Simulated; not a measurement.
The system is ThP.

```
Th P
1.0
     0.00000    2.91200    2.91200
     2.91200    0.00000    2.91200
     2.91200    2.91200    0.00000
Th P
1 1
Direct
  0.50000 0.50000 0.50000
  0.00000 0.00000 0.00000
```

* Program: an electronic-structure code
* Task: relaxation of cell and atoms
* Functional: BLYP
* Potentials or basis: built-in PAW
* Cutoff: 420 eV (not typed: the program's choice for these potentials)
* k mesh: 8 × 8 × 8
* Occupations: fermi-dirac, width 0.05 eV
* Spin: no spin polarisation

At the start: volume 24.69 Å³/atom.

Q: Where does the relaxation end?

A: It ends after 4 steps and the volume is 26.38 Å³/atom (+6.8 %); space group Fm-3m (No. 225, to 0.05 Å).

The path:
```csv
step,energy change (eV),largest force (eV/Å),volume (Å³)
1,0.0000,0.0000,49.39
2,-0.0740,0.0000,52.92
3,-0.0742,0.0000,52.76
4,-0.0749,0.0000,52.76
```

Final structure:
```xyz
2
Lattice="0.0000 2.9768 2.9768 2.9768 0.0000 2.9768 2.9768 2.9768 0.0000" Properties=species:S:1:pos:R:3 pbc="T T T"
Th    2.9768    2.9768    2.9768
P     0.0000    0.0000    0.0000
```

Caveat: the plane-wave basis is chosen anew once the cell has moved, so the energies of steps on either side of that aren't comparable; the PAW data sets come from PBE, with cores solved anew for the run's functional, which leaves a small shift of forces and pressure.

The BLYP cell relaxation behind this (2 atoms in its input) took 4.6 s on 2 threads of AMD EPYC 7R13 (Zen 3), with a peak memory of 0.38 GiB. The command was `dft run input.yaml --threads 2 --pin off --max-ram 5632MiB --backend cpu --events-out ev --progress --plain --runs-dir out`. The host was shared, and the program was a development build.
